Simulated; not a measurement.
The system is MnS.

```
CELL_PARAMETERS angstrom
0.00000 2.47346 2.47346
2.47346 0.00000 2.47346
2.47346 2.47346 0.00000
ATOMIC_POSITIONS crystal
Mn 0.00000 0.00000 0.00000
S 0.75000 0.75000 0.75000
```

The cell is a database's computed one.

| Quantity | Value |
| --- | --- |
| Program | unnamed code |
| Task | relaxation of cell and atoms |
| Functional | PBEsol |
| Potentials or basis | built-in PAW |
| Cutoff | 420 eV (not typed: the program's choice for these potentials) |
| k mesh | 9 × 9 × 9 |
| Occupations | fermi-dirac, width 0.05 eV |
| Spin | collinear spin, ferromagnetic start |
| Starting moments | [4.0, 0.0] μB |
| Hubbard terms | Mn d U = 3 eV |

At the start: volume 15.13 Å³/atom.

Q: Where does the relaxation end?

A: It ends after 11 steps and the volume is 22.47 Å³/atom (+48.5 %); space group F-43m (No. 216, to 0.05 Å); moment 5.00 μB per cell.

The path:
```
step  energy change (eV)  largest force (eV/Å)  volume (Å³)
   1              0.0000                0.0000        30.27
   2             -0.9435                0.0000        34.91
   3             -1.4780                0.0000        40.01
   4             -1.5817                0.0000        43.55
   5             -1.5827                0.0000        43.93
   6             -1.5827                0.0000        43.96
   7             -1.6185                0.0000        43.96
   8             -1.6227                0.0000        44.74
   9             -1.6229                0.0000        44.95
  10             -1.6230                0.0000        44.95
  11             -1.6230                0.0000        44.95
```

Final structure:
```xyz
2
Lattice="0.0000 2.8220 2.8220 2.8220 0.0000 2.8220 2.8220 2.8220 0.0000" Properties=species:S:1:pos:R:3 pbc="T T T"
Mn    0.0000    0.0000    0.0000
S     4.2330    4.2330    4.2330
```

Caveat: the magnetic or orbital state may not be the lowest; the electronic state changed during the relaxation; the volume moved by over 15 %; the plane-wave basis is chosen anew once the cell has moved, so the energies of steps on either side of that aren't comparable; a cell with one magnetic atom can't hold antiferromagnetic order, which such compounds often take; the PAW data sets come from PBE, with cores solved anew for the run's functional, which leaves a small shift of forces and pressure.

Time and hardware: the PBEsol+U cell relaxation behind this (2 atoms in its input) took 33 s on 2 threads of Arm Neoverse V1, with a peak memory of 0.38 GiB. The command was `dft run input.yaml --threads 2 --pin off --max-ram 5632MiB --backend cpu --events-out ev --progress --plain --runs-dir out`. The host was shared, so the time is rough. The program was a development build.
